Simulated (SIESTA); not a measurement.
## TaIn2S2 in SIESTA: convergence with vacuum

Input of the first run (vacuum 6); the others differ in this setting and in those tied to it:

File TaIn2S2.fdf:

```
SystemName                      TaIn2S2
SystemLabel                     TaIn2S2
NumberOfSpecies                 3
NumberOfAtoms                   5
%block ChemicalSpeciesLabel
  1  49 In
  2  16 S
  3  73 Ta
%endblock ChemicalSpeciesLabel

LatticeConstant                 1.0 Ang
%block LatticeVectors
     3.3157507391     0.0000000000     0.0000000000
    -1.6578753696     2.8715243727     0.0000000000
     0.0000000000     0.0000000000    14.8304000000
%endblock LatticeVectors
AtomicCoordinatesFormat         Fractional
%block AtomicCoordinatesAndAtomicSpecies
     0.6666666700     0.3333333400     0.2022871939  1  In
     0.6666666700     0.3333333400     0.3952696879  2  S
     0.0000000000     0.0000000000     0.5000002080  3  Ta
     0.6666666700     0.3333333400     0.6047307282  2  S
     0.6666666700     0.3333333400     0.7977132222  1  In
%endblock AtomicCoordinatesAndAtomicSpecies

%block kgrid.MonkhorstPack
    7   0   0  0.0
    0   7   0  0.0
    0   0   1  0.0
%endblock kgrid.MonkhorstPack
XC.Functional                   GGA
XC.Authors                      PBE
PAO.BasisSize                   DZP
PAO.EnergyShift                 0.003 Ry
Mesh.Cutoff                     800 Ry
OccupationFunction              FD
ElectronicTemperature           0.05 eV
Slab.DipoleCorrection           vacuum
MaxSCFIterations                120
SCF.MustConverge                false
SCF.Mixer.Method                Pulay
SCF.Mixer.Weight                0.25
SCF.Mixer.History               8
SCF.DM.Tolerance                5.0e-05
SCF.H.Tolerance                 1.0e-03 eV
WriteForces                     true
Charge.Mulliken                 end
%block PAO.Basis
  In 4
  n=5 0 2
    6.996 0.000
  n=5 1 2
    9.500 0.000
  n=4 2 2
    4.106 0.000
  n=5 2 1
    9.500
  Ta 5
  n=5 0 2
    3.138 0.000
  n=6 0 2
    7.733 0.000
  n=5 1 2
    3.782 0.000
  n=6 1 1
    7.733
  n=5 2 2
    7.181 0.000
%endblock PAO.Basis
```

Potentials or basis: PseudoDojo 0.4 standard (PBE files), DZP (energy shift 0.003 Ry; two zetas on semicore shells).

Command:

```bash
$ siesta < TaIn2S2.fdf > TaIn2S2.out 2>&1
```

Hardware: 1 thread of Arm Neoverse V2, on a shared host.

Question: The values tried are 6, 8, 10, 12, 15, 20, loosest first. From which on does the energy stay within 1 meV/atom of the tightest run that finished?

Answer: From 8 on.

| vacuum | energy less the tightest run, at zero smearing (meV/atom) | largest force (eV/Å) | SCF cycles | CPU time (s) | peak memory (GiB) |
| --- | --- | --- | --- | --- | --- |
| 6 | -11.25 | 0.524 | 14 | 160 | 0.63 |
| 8 | -0.95 | 0.553 | 13 | 150 | 0.63 |
| 10 | 0.00 | 0.559 | 13 | 150 | 0.64 |
| 12 | 0.00 | 0.560 | 13 | 150 | 0.65 |
| 15 | 0.01 | 0.559 | 13 | 150 | 0.69 |
| 20 | 0.00 | 0.560 | 13 | 150 | 0.69 |

Against the tightest run, the largest force stays within 0.005 eV/Å from 10 on. The tightest run that finished is the yardstick and may itself not be fully converged.

 The run has no spin-orbit coupling, so splittings on Ta are missing.
